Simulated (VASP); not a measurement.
The system is SiO2.

```
CELL_PARAMETERS angstrom
4.23317 0.00000 0.00000
0.00000 4.23317 0.00000
0.00000 0.00000 2.69349
ATOMIC_POSITIONS crystal
Si 0.00000 0.00000 0.00000
Si 0.50000 0.50000 0.50000
O 0.80684 0.19316 0.50000
O 0.30684 0.30684 0.00000
O 0.19316 0.80684 0.50000
O 0.69316 0.69316 0.00000
```

The cell comes from a database or a generator and needn't be the stable form of this composition.

```yaml
Program: VASP 6.6.1
Task: relaxation of cell and atoms
Functional: r2SCAN
Potentials_or_basis: VASP PAW PBE potentials, release 64 (Si, O)
Cutoff: 600 eV
k_mesh: 6 × 6 × 8
Occupations: gaussian, width 0.02 eV
Spin: no spin polarisation
```

At the start: pressure -9.7 GPa; volume 8.04 Å³/atom.

Problem. Where does the relaxation end?

Solution. Over 7 steps the energy falls by 7.9 meV/atom and the volume is 7.79 Å³/atom (-3.2 %); space group P4_2/mnm (No. 136, to 0.05 Å).

Step by step:
| step | energy change (eV) | largest force (eV/Å) | pressure (GPa) | volume (Å³) |
| --- | --- | --- | --- | --- |
| 1 | 0.0000 | 0.0793 | -9.66 | 48.27 |
| 2 | 0.0483 | 0.5926 | 15.41 | 44.96 |
| 3 | -0.0438 | 0.1754 | -0.28 | 46.88 |
| 4 | -0.0438 | 0.1810 | -0.07 | 46.85 |
| 5 | -0.0469 | 0.0293 | 0.12 | 46.70 |
| 6 | -0.0469 | 0.0236 | 0.12 | 46.70 |
| 7 | -0.0472 | 0.0008 | -0.13 | 46.72 |

Final structure:
```xyz
6
Lattice="4.1807 0.0000 0.0000 0.0000 4.1807 0.0000 0.0000 0.0000 2.6731" Properties=species:S:1:pos:R:3 pbc="T T T"
Si    4.1807    0.0000    0.0000
Si    2.0903    2.0903    1.3366
O     3.3692    0.8115    1.3366
O     1.2788    1.2788    2.6731
O     0.8115    3.3692    1.3366
O     2.9018    2.9018    0.0000
```

Caveat: the PAW data sets were made with another functional, which shifts forces and pressure a little.

The r2SCAN cell relaxation behind this (6 atoms in its input) took 3.6 min of wall time on 2 MPI ranks of Intel Xeon 6975P-C (Granite Rapids). Command: `mpirun -np 2 vasp_std > vasp.out`. The host was shared with other jobs.
